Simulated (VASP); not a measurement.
# Al2O3 (P1) in VASP: convergence with ENCUT

Aim: find how far ENCUT must go before the results for Al2O3 settle, at PBE. This setting moves, with any that are tied to it; all else stays.

Program: VASP 6.6.1. These are calculated values, not measurements. Logs are shortened: lines on timing, memory, paths and dates and some standing lists are left out, and cuts for length are marked.

## (1) The cell of the first run

The typed cell holds 5 atoms: a = 2.884 Å, b = 2.884 Å, c = 9.337 Å, α = 90.00°, β = 90.00°, γ = 120.00°.

The cell comes from a database or a generator and needn't be the stable form of this composition.

The cell isn't the ideal one: atoms moved at random, drawn with an rms of 0.02 Å.

## (2) With ENCUT 200 eV

Input file INCAR:

```
SYSTEM = Al2O3
ALGO = Normal ; EDIFF = 1E-6
ENCUT = 200 ; GGA = PE
ISIF = 2 ; ISMEAR = 0
LASPH = .True. ; LCHARG = .False.
LREAL = .False. ; LWAVE = .False.
NBANDS = 20 ; NELM = 100
PREC = Accurate ; SIGMA = 0.02
```

Input file KPOINTS:

```
k-points
0
Gamma
  8 8 3
  0 0 0
```

Input file POSCAR:

```
Al2O3
1.0
    2.8843249483      0.0000000000      0.0000000000
   -1.4421624742      2.4978986780      0.0000000000
    0.0000000000      0.0000000000      9.3367544600
Al O
2 3
Direct
   -0.0005510000     -0.0042580000      0.8493890000
    0.0039800000     -0.0047330000      0.1498960000
    0.3312720000      0.6700660000      0.7769760000
    0.6665870000      0.3367010000      0.0011460000
    0.3384110000      0.6669590000      0.2217360000
```

Potentials or basis: VASP PAW PBE potentials, release 64 (Al, O_s).

On the command line:

```sh
$ cat potpaw_PBE.64/Al/POTCAR potpaw_PBE.64/O_s/POTCAR > POTCAR
$ mpirun -np 1 vasp_std > vasp.out
```

Run time: 14 s. Hardware: 1 thread of Intel Xeon 6975P-C (Granite Rapids), shared host; peak memory 0.13 GiB.

Results:

```
Free energy            : -36.2118 eV
Largest force          : 0.470 eV/Å
Band gap on the k mesh : 4.73 eV, indirect (least direct gap 4.98 eV)
```

## (3) With ENCUT 250 eV

INCAR: that of step 2 with these lines changed.

```diff
@@ -2,3 +2,3 @@
 ALGO = Normal ; EDIFF = 1E-6
-ENCUT = 200 ; GGA = PE
+ENCUT = 250 ; GGA = PE
 ISIF = 2 ; ISMEAR = 0
```

KPOINTS is that of step 2.

POSCAR is that of step 2.

Potentials or basis: VASP PAW PBE potentials, release 64 (Al, O_s).

On the command line:

```sh
$ cat potpaw_PBE.64/Al/POTCAR potpaw_PBE.64/O_s/POTCAR > POTCAR
$ mpirun -np 1 vasp_std > vasp.out
```

Wall time 20 s (1 thread of Intel Xeon 6975P-C (Granite Rapids), shared host); peak memory 0.14 GiB.

Results:

```yaml
Free_energy: -36.4235 eV
Largest_force: 0.434 eV/Å
Band_gap_on_the_k_mesh: 4.77 eV, indirect (least direct gap 5.02 eV)
```

## (4) With ENCUT 300 eV

INCAR: that of step 3 with these lines changed.

```diff
@@ -2,3 +2,3 @@
 ALGO = Normal ; EDIFF = 1E-6
-ENCUT = 250 ; GGA = PE
+ENCUT = 300 ; GGA = PE
 ISIF = 2 ; ISMEAR = 0
```

KPOINTS is that of step 3.

POSCAR is that of step 3.

On the command line:

```sh
$ cat potpaw_PBE.64/Al/POTCAR potpaw_PBE.64/O_s/POTCAR > POTCAR
$ mpirun -np 1 vasp_std > vasp.out
```

Run time: 31 s. Hardware: 1 thread of Intel Xeon 6975P-C (Granite Rapids), shared host; peak memory 0.16 GiB.

Results:

```
Free energy            : -36.2967 eV
Largest force          : 0.422 eV/Å
Band gap on the k mesh : 4.76 eV, indirect (least direct gap 5.00 eV)
```

## (5) With ENCUT 350 eV

INCAR: that of step 4 with these lines changed.

```diff
@@ -2,3 +2,3 @@
 ALGO = Normal ; EDIFF = 1E-6
-ENCUT = 300 ; GGA = PE
+ENCUT = 350 ; GGA = PE
 ISIF = 2 ; ISMEAR = 0
```

KPOINTS is that of step 4.

POSCAR is that of step 4.

On the command line:

```sh
$ cat potpaw_PBE.64/Al/POTCAR potpaw_PBE.64/O_s/POTCAR > POTCAR
$ mpirun -np 1 vasp_std > vasp.out
```

It took 51 s on 1 thread of Intel Xeon 6975P-C (Granite Rapids), shared host; peak memory 0.18 GiB.

What came out:

| Item | Value |
| --- | --- |
| Free energy | -36.2928 eV |
| Pressure | 0.4 GPa |
| Largest force | 0.421 eV/Å |
| Band gap on the k mesh | 4.75 eV, indirect (least direct gap 5.00 eV) |

## (6) With ENCUT 400 eV

INCAR: that of step 5 with these lines changed.

```diff
@@ -2,3 +2,3 @@
 ALGO = Normal ; EDIFF = 1E-6
-ENCUT = 350 ; GGA = PE
+ENCUT = 400 ; GGA = PE
 ISIF = 2 ; ISMEAR = 0
```

KPOINTS is that of step 5.

POSCAR is that of step 5.

Potentials or basis: VASP PAW PBE potentials, release 64 (Al, O_s).

On the command line:

```sh
$ cat potpaw_PBE.64/Al/POTCAR potpaw_PBE.64/O_s/POTCAR > POTCAR
$ mpirun -np 1 vasp_std > vasp.out
```

Wall time 85 s (1 thread of Intel Xeon 6975P-C (Granite Rapids), shared host); peak memory 0.21 GiB.

Results:

```
Free energy            : -36.3094 eV
Pressure               : 0.3 GPa
Largest force          : 0.421 eV/Å
Band gap on the k mesh : 4.75 eV, indirect (least direct gap 5.00 eV)
```

## (7) With ENCUT 450 eV

INCAR: that of step 6 with these lines changed.

```diff
@@ -2,3 +2,3 @@
 ALGO = Normal ; EDIFF = 1E-6
-ENCUT = 400 ; GGA = PE
+ENCUT = 450 ; GGA = PE
 ISIF = 2 ; ISMEAR = 0
```

KPOINTS is that of step 6.

POSCAR is that of step 6.

On the command line:

```sh
$ cat potpaw_PBE.64/Al/POTCAR potpaw_PBE.64/O_s/POTCAR > POTCAR
$ mpirun -np 1 vasp_std > vasp.out
```

It took 64 s on 1 thread of Intel Xeon 6975P-C (Granite Rapids), shared host; peak memory 0.21 GiB.

What came out:

```yaml
Free_energy: -36.3219 eV
Pressure: 0.5 GPa
Largest_force: 0.421 eV/Å
Band_gap_on_the_k_mesh: 4.76 eV, indirect (least direct gap 5.00 eV)
```

## (8) With ENCUT 500 eV

INCAR: that of step 7 with these lines changed.

```diff
@@ -2,3 +2,3 @@
 ALGO = Normal ; EDIFF = 1E-6
-ENCUT = 450 ; GGA = PE
+ENCUT = 500 ; GGA = PE
 ISIF = 2 ; ISMEAR = 0
```

KPOINTS is that of step 7.

POSCAR is that of step 7.

On the command line:

```sh
$ cat potpaw_PBE.64/Al/POTCAR potpaw_PBE.64/O_s/POTCAR > POTCAR
$ mpirun -np 1 vasp_std > vasp.out
```

Wall time 98 s (1 thread of Intel Xeon 6975P-C (Granite Rapids), shared host); peak memory 0.25 GiB.

What came out:

```yaml
Free_energy: -36.3283 eV
Pressure: 0.4 GPa
Largest_force: 0.421 eV/Å
Band_gap_on_the_k_mesh: 4.76 eV, indirect (least direct gap 5.00 eV)
```

## (9) With ENCUT 600 eV

INCAR: that of step 8 with these lines changed.

```diff
@@ -2,3 +2,3 @@
 ALGO = Normal ; EDIFF = 1E-6
-ENCUT = 500 ; GGA = PE
+ENCUT = 600 ; GGA = PE
 ISIF = 2 ; ISMEAR = 0
```

KPOINTS is that of step 8.

POSCAR is that of step 8.

Potentials or basis: VASP PAW PBE potentials, release 64 (Al, O_s).

On the command line:

```sh
$ cat potpaw_PBE.64/Al/POTCAR potpaw_PBE.64/O_s/POTCAR > POTCAR
$ mpirun -np 1 vasp_std > vasp.out
```

Wall time 1.8 min (1 thread of Intel Xeon 6975P-C (Granite Rapids), shared host); peak memory 0.27 GiB.

What came out:

| Property | Result |
| --- | --- |
| Free energy | -36.3325 eV |
| Pressure | 0.5 GPa |
| Largest force | 0.421 eV/Å |
| Band gap on the k mesh | 4.76 eV, indirect (least direct gap 5.00 eV) |

## (10) With ENCUT 800 eV

INCAR: that of step 9 with these lines changed.

```diff
@@ -2,3 +2,3 @@
 ALGO = Normal ; EDIFF = 1E-6
-ENCUT = 600 ; GGA = PE
+ENCUT = 800 ; GGA = PE
 ISIF = 2 ; ISMEAR = 0
```

KPOINTS is that of step 9.

POSCAR is that of step 9.

Potentials or basis: VASP PAW PBE potentials, release 64 (Al, O_s).

On the command line:

```sh
$ cat potpaw_PBE.64/Al/POTCAR potpaw_PBE.64/O_s/POTCAR > POTCAR
$ mpirun -np 1 vasp_std > vasp.out
```

OUTCAR:

```text
SYSTEM = Al2O3
   EDIFF = 1E-6
   ENCUT = 800
   GGA = PE
   ISIF = 2
   ISMEAR = 0
   LASPH = .True.
   LREAL = .False.
   NELM = 100
   PREC = Accurate

 ion  position               nearest neighbor table
   1  0.999  0.996  0.849-   3 1.78   3 1.80   3 1.82   4 2.17   4 2.19   4 2.20   2 2.81
   2  0.004  0.995  0.150-   5 1.79   5 1.79   5 1.81   4 2.15   4 2.16   4 2.19   1 2.81
   3  0.331  0.670  0.777-   1 1.78   1 1.80   1 1.82
   4  0.667  0.337  0.001-   2 2.15   2 2.16   1 2.17   1 2.19   2 2.19   1 2.20
   5  0.338  0.667  0.222-   2 1.79   2 1.79   2 1.81

  LATTYP: Found a hexagonal cell.
 ALAT       =     2.8843249483
 C/A-ratio  =     3.2370674689

  Lattice vectors:

 A1 = (   2.8843249483,   0.0000000000,   0.0000000000)
 A2 = (  -1.4421624742,   2.4978986780,   0.0000000000)
 A3 = (   0.0000000000,   0.0000000000,   9.3367544600)

Analysis of symmetry for initial positions (statically):
=====================================================================
 Subroutine PRICEL returns:
 Original cell was already a primitive cell.

 Routine SETGRP: Setting up the symmetry group for a
 hexagonal supercell.

 Subroutine GETGRP returns: Found  1 space group operations
 (whereof  1 operations were pure point group operations)
 out of a pool of 24 trial point group operations.

The static configuration has the point symmetry C_1 .

Analysis of symmetry for dynamics (positions and initial velocities):
=====================================================================
 Subroutine PRICEL returns:
 Original cell was already a primitive cell.

 Routine SETGRP: Setting up the symmetry group for a
 hexagonal supercell.

 Subroutine GETGRP returns: Found  1 space group operations
 (whereof  1 operations were pure point group operations)
 out of a pool of 24 trial point group operations.

The dynamic configuration has the point symmetry C_1 .

 Subroutine INISYM returns: Found  1 space group operations
 (whereof  1 operations are pure point group operations),
 and found     1 'primitive' translations

----------------------------------------------------------------------------------------

                                     Primitive cell

  volume of cell :      67.2690

  direct lattice vectors                    reciprocal lattice vectors
     2.884324948  0.000000000  0.000000000     0.346701574  0.200168247  0.000000000
    -1.442162474  2.497898678  0.000000000     0.000000000  0.400336494  0.000000000
     0.000000000  0.000000000  9.336754460     0.000000000  0.000000000  0.107103598

  length of vectors
     2.884324948  2.884324948  9.336754460     0.400336494  0.400336494  0.107103598

  position of ions in fractional coordinates (direct lattice)
     0.999449000  0.995742000  0.849389000
     0.003980000  0.995267000  0.149896000
     0.331272000  0.670066000  0.776976000
     0.666587000  0.336701000  0.001146000
     0.338411000  0.666959000  0.221736000

  ion indices of the primitive-cell ions
   primitive index   ion index
                 1           1
                 2           2
                 3           3
                 4           4
                 5           5

----------------------------------------------------------------------------------------

 KPOINTS: k-points

Automatic generation of k-mesh.
 Grid dimensions read from file:
 generate k-points for:    8    8    3

 Generating k-lattice:

  Cartesian coordinates                     Fractional coordinates (reciprocal lattice)
     0.043337697  0.025021031  0.000000000     0.125000000  0.000000000  0.000000000
     0.000000000  0.050042062  0.000000000     0.000000000  0.125000000  0.000000000
     0.000000000  0.000000000  0.035701199     0.000000000  0.000000000  0.333333333

  Length of vectors
     0.050042062  0.050042062  0.035701199

  Shift w.r.t. Gamma in fractional coordinates (k-lattice)
     0.000000000  0.000000000  0.000000000

 Subroutine IBZKPT returns following result:
 ===========================================

 Found     98 irreducible k-points:

 Following reciprocal coordinates:
            Coordinates               Weight
  0.000000  0.000000  0.000000      1.000000
  0.125000 -0.000000  0.000000      2.000000
  0.000000  0.125000  0.000000      2.000000
 -0.125000  0.125000  0.000000      2.000000
  0.250000 -0.000000  0.000000      2.000000
  0.000000  0.250000  0.000000      2.000000
[... 16 lines left out ...]
  0.375000  0.125000  0.000000      2.000000
 -0.125000  0.500000  0.000000      2.000000
 [... further k-points ...]
   k-points           NKPTS =     98   k-points in BZ     NKDIM =     98   number of bands    NBANDS=     20
   number of dos      NEDOS =    301   number of ions     NIONS =      5
   total plane-waves  NPLWV =  70560
   dimension x,y,z NGX =    28 NGY =   28 NGZ =   90
   dimension x,y,z NGXF=    56 NGYF=   56 NGZF=  180
   ions per type =               2   3
   NGX,Y,Z   is equivalent  to a cutoff of  16.14, 16.14, 16.02 a.u.
   NGXF,Y,Z  is equivalent  to a cutoff of  32.28, 32.28, 32.05 a.u.
 SYSTEM =  Al2O3
   PREC   = accura    normal or accurate (medium, high low for compatibility)
   ISTART =      0    job   : 0-new  1-cont  2-samecut
   ICHARG =      2    charge: 1-file 2-atom 10-const
   ISPIN  =      1    spin polarized calculation?
   LNONCOLLINEAR =      F non collinear calculations
   LSORBIT =      F    spin-orbit coupling
   LASPH  =      T    aspherical Exc in radial PAW
   ENCUT  =  800.0 eV  58.80 Ry    7.67 a.u.   6.65  6.65 21.53*2*pi/ulx,y,z
   NELM   =    100;   NELMIN=  2; NELMDL= -5     # of ELM steps
   EDIFF  = 0.1E-05   stopping-criterion for ELM
   LREAL  =      F    real-space projection
   EDIFFG = 0.1E-04   stopping-criterion for IOM
   NSW    =      0    number of steps for IOM
   IBRION =     -1    ionic relax: 0-MD 1-quasi-New 2-CG
   NFREE  =      0    steps in history (QN), initial steepest desc. (CG)
   ISIF   =      2    stress and relaxation
   ISYM   =      2    0-nonsym 1-usesym 2-fastsym
   POTIM  = 0.5000    time-step for ionic-motion
   TEBEG  =    0.0;   TEEND  =   0.0 temperature during run
   PSTRESS=    0.0 pullay stress
   NELECT =      24.0000    total number of electrons
   NUPDOWN=      -1.0000    fix difference up-down
   EMIN   =  10.00;   EMAX   =-10.00  energy-range for DOS
   EFERMI =   0.00;   METHOD = LEGACY
   ISMEAR =     0;   SIGMA  =   0.02  broadening in eV -4-tet -1-fermi 0-gaus
   EFERMI_NEDOS =   21; number of points for ismear=-14 and -15
   IALGO  =     38    algorithm
   IMIX   =      4    mixing-type and parameters
     AMIX     =   0.40;   BMIX     =  1.00
     AMIX_MAG =   1.60;   BMIX_MAG =  1.00
  volume/ion in A,a.u.               =      13.45        90.79
  Fermi-wavevector in a.u.,A,eV,Ry     =   1.161111  2.194181 18.343074  1.348178
  Thomas-Fermi vector in A             =   2.297686
   LORBIT       =      0    0 simple, 1 ext, 2 COOP (PROOUT), +10 PAW based schemes
   GGA     = PE    functional components
   LHFCALC =     F    Hartree Fock is set to
   AEXX    =    0.0000 exact exchange contribution
   IVDW    =     0    specifies the selected vdW correction
   LEPSILON=     F    determine dielectric tensor
   LRPA    =     F    only Hartree local field effects (RPA)
 non-spin polarized calculation
 Gauss-broadening in eV      SIGMA  =   0.02
  energy-cutoff  :      800.00
  volume of cell :       67.27
 maximum number of plane-waves:      3523
   NGX = 13   NGY = 13   NGZ = 43

 number of electron      24.0000000 magnetization

 Free energy of the ion-electron system (eV)
  ---------------------------------------------------
  ext. energy  EPLUGINS =         0.00000000
  ---------------------------------------------------
  free energy    TOTEN  =       -36.33431467 eV

  energy without entropy =      -36.33431467  energy(sigma->0) =      -36.33431467

 E-fermi :   1.2213     XC(G=0):  -8.5355

 val. band max:        1.1223212099   @ k =   0.1250   0.1250   0.0000
 cond. band min:       5.8792423271   @ k =   0.0000   0.0000   0.0000
 fundamental gap:      4.7569211172
 Fermi energy:         1.2212714292

 k-point     1 :       0.0000    0.0000    0.0000
  band No.  band energies     occupation
      1     -17.5854      2.00000
      2     -16.5839      2.00000
      3     -15.3787      2.00000
      4      -3.8332      2.00000
      5      -0.9828      2.00000
      6      -0.4082      2.00000
[... 12 lines left out ...]
     19      15.9564      0.00000
     20      16.0215      0.00000
[... 507 lines left out ...]
 k-point    24 :      -0.1250    0.5000    0.0000
  band No.  band energies     occupation
      1     -15.8604      2.00000
      2     -15.5120      2.00000
      3     -15.1560      2.00000
      4      -4.5690      2.00000
      5      -4.4341      2.00000
      6      -3.0789      2.00000
[... 12 lines left out ...]
     19      14.3411      0.00000
     20      15.0089      0.00000

 [... further k-points ...]
[... 5 lines left out ...]
  --------------------------------------------------------------------------------------
  -------------------------------------------------------------------------------------
  Total        0.8438746     -0.1151268     -0.0916576     -0.3516883      0.1011010     -0.1941872
  in kB       20.0989590     -2.7420295     -2.1830534     -8.3763266      2.4079701     -4.6250469
  external PRESSURE =       5.0579587 kB  Pullay stress =       0.0000000 kB

 VOLUME and BASIS-vectors are now :
 -----------------------------------------------------------------------------
  energy-cutoff  :      800.00
  volume of cell :       67.27
      direct lattice vectors                 reciprocal lattice vectors
     2.884324948  0.000000000  0.000000000     0.346701574  0.200168247  0.000000000
    -1.442162474  2.497898678  0.000000000     0.000000000  0.400336494  0.000000000
     0.000000000  0.000000000  9.336754460     0.000000000  0.000000000  0.107103598

 POSITION                                       TOTAL-FORCE (eV/Angst)
 -----------------------------------------------------------------------------------
      1.44671      2.48726      7.93054        -0.275028      0.300043      0.067776
     -1.42386      2.48608      1.39954        -0.053265      0.193378      0.040857
     -0.01085      1.67376      7.25443         0.277433     -0.305991      0.081336
      1.43708      0.84104      0.01070         0.016553     -0.001652     -0.255960
      0.01422      1.66600      2.07029         0.034308     -0.185777      0.065991
 -----------------------------------------------------------------------------------
    total drift:                               -0.000025      0.000020     -0.000011

  FREE ENERGIE OF THE ION-ELECTRON SYSTEM (eV)
  ---------------------------------------------------
  free  energy   TOTEN  =       -36.3343146717 eV

  energy  without entropy=      -36.3343146717  energy(sigma->0) =      -36.33431467
```

It took 3.4 min on 1 thread of Intel Xeon 6975P-C (Granite Rapids), shared host; peak memory 0.37 GiB.

Results:

* Free energy: -36.3343 eV
* Pressure: 0.5 GPa
* Largest force: 0.421 eV/Å
* Band gap on the k mesh: 4.76 eV, indirect (least direct gap 5.00 eV)

## (11) The series at a glance

| ENCUT | energy less the tightest run, at zero smearing (meV/atom) | largest force (eV/Å) | gap on the mesh (eV) | SCF cycles | CPU time (s) | peak memory (GiB) |
| --- | --- | --- | --- | --- | --- | --- |
| 200 eV | 24.50 | 0.470 | 4.732 | 15 | 13 | 0.13 |
| 250 eV | -17.85 | 0.434 | 4.773 | 20 | 19 | 0.14 |
| 300 eV | 7.52 | 0.422 | 4.759 | 26 | 31 | 0.16 |
| 350 eV | 8.31 | 0.421 | 4.753 | 25 | 51 | 0.18 |
| 400 eV | 4.98 | 0.421 | 4.754 | 34 | 85 | 0.21 |
| 450 eV | 2.48 | 0.421 | 4.758 | 22 | 64 | 0.21 |
| 500 eV | 1.20 | 0.421 | 4.758 | 27 | 98 | 0.25 |
| 600 eV | 0.36 | 0.421 | 4.757 | 24 | 110 | 0.27 |
| 800 eV | 0.00 | 0.421 | 4.757 | 24 | 210 | 0.37 |

Against the tightest run, the energy stays within 1 meV/atom from 600 eV on; the largest force stays within 0.005 eV/Å from 300 eV on; the gap on the mesh stays within 0.01 eV from 300 eV on. The tightest run that finished is the yardstick and may itself not be fully converged.

Caveats: an odd mesh through Γ misses points on the zone boundary, where band edges often lie.
